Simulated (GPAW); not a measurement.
Crystal: ZnS (Wurtzite-2H).

```
Zn S
1.0
     3.81100    0.00000    0.00000
    -1.90550    3.30042    0.00000
     0.00000    0.00000    6.23400
Zn S
2 2
Direct
  0.66667 0.33333 0.50000
  0.33333 0.66667 0.00000
  0.66667 0.33333 0.88500
  0.33333 0.66667 0.38500
```

* Program: GPAW 26.7.0
* Task: relaxation of cell and atoms
* Functional: RPBE
* Dispersion: D4
* Potentials or basis: the program's PAW data sets (release 1.2.1) made for this functional
* Cutoff: 600 eV
* Basis: pw
* k mesh: 6 × 6 × 3
* Occupations: fermi-dirac, width 0.05 eV
* Spin: no spin polarisation

At the start: pressure -0.6 GPa; volume 19.60 Å³/atom.

Question: Where does the relaxation end?

Answer: Over 28 steps the energy falls by 6.2 meV/atom and the volume is 19.37 Å³/atom (-1.2 %); space group P6_3mc (No. 186, to 0.05 Å).

The path:
```tsv
step	energy change (eV)	largest force (eV/Å)	pressure (GPa)	volume (Å³)
1	0.0000	0.3380	-0.64	78.41
2	-0.0051	0.3030	-0.64	78.36
3	-0.0131	0.2324	-0.61	78.27
4	-0.0204	0.1268	-0.53	78.13
5	-0.0232	0.0065	-0.37	77.95
6	-0.0232	0.0055	-0.37	77.94
7	-0.0233	0.0042	-0.36	77.93
8	-0.0234	0.0021	-0.34	77.91
9	-0.0235	0.0006	-0.31	77.88
10	-0.0236	0.0035	-0.29	77.85
11	-0.0237	0.0066	-0.25	77.81
12	-0.0238	0.0099	-0.22	77.77
13	-0.0239	0.0132	-0.17	77.73
14	-0.0241	0.0161	-0.12	77.67
15	-0.0242	0.0182	-0.06	77.61
16	-0.0243	0.0186	0.01	77.54
17	-0.0244	0.0166	0.07	77.47
18	-0.0244	0.0116	0.12	77.41
19	-0.0245	0.0043	0.16	77.37
20	-0.0245	0.0039	0.16	77.36
21	-0.0245	0.0038	0.16	77.37
22	-0.0245	0.0035	0.15	77.37
23	-0.0245	0.0030	0.14	77.38
24	-0.0245	0.0024	0.13	77.39
25	-0.0246	0.0017	0.12	77.41
26	-0.0246	0.0009	0.10	77.43
27	-0.0246	0.0002	0.08	77.45
28	-0.0246	0.0010	0.06	77.47
```

Final structure:
```yaml
crystal:
  lattice:
    - [3.79218, 0.00000, 0.00000]
    - [-1.89609, 3.28413, 0.00000]
    - [0.00000, 0.00000, 6.22045]
  atoms:
    - { symbol: Zn, position: [0.66667, 0.33333, 0.50541] }
    - { symbol: Zn, position: [0.33333, 0.66667, 0.00541] }
    - { symbol: S, position: [0.66667, 0.33333, 0.87960] }
    - { symbol: S, position: [0.33333, 0.66667, 0.37960] }
```

Caveat: the real-space grid changes only in steps as the cell moves.

Time and hardware: the RPBE+D4 cell relaxation behind this (4 atoms in its input) took 17 min (wall time) on one thread of Arm Neoverse V1. The host was shared, so the time is rough.
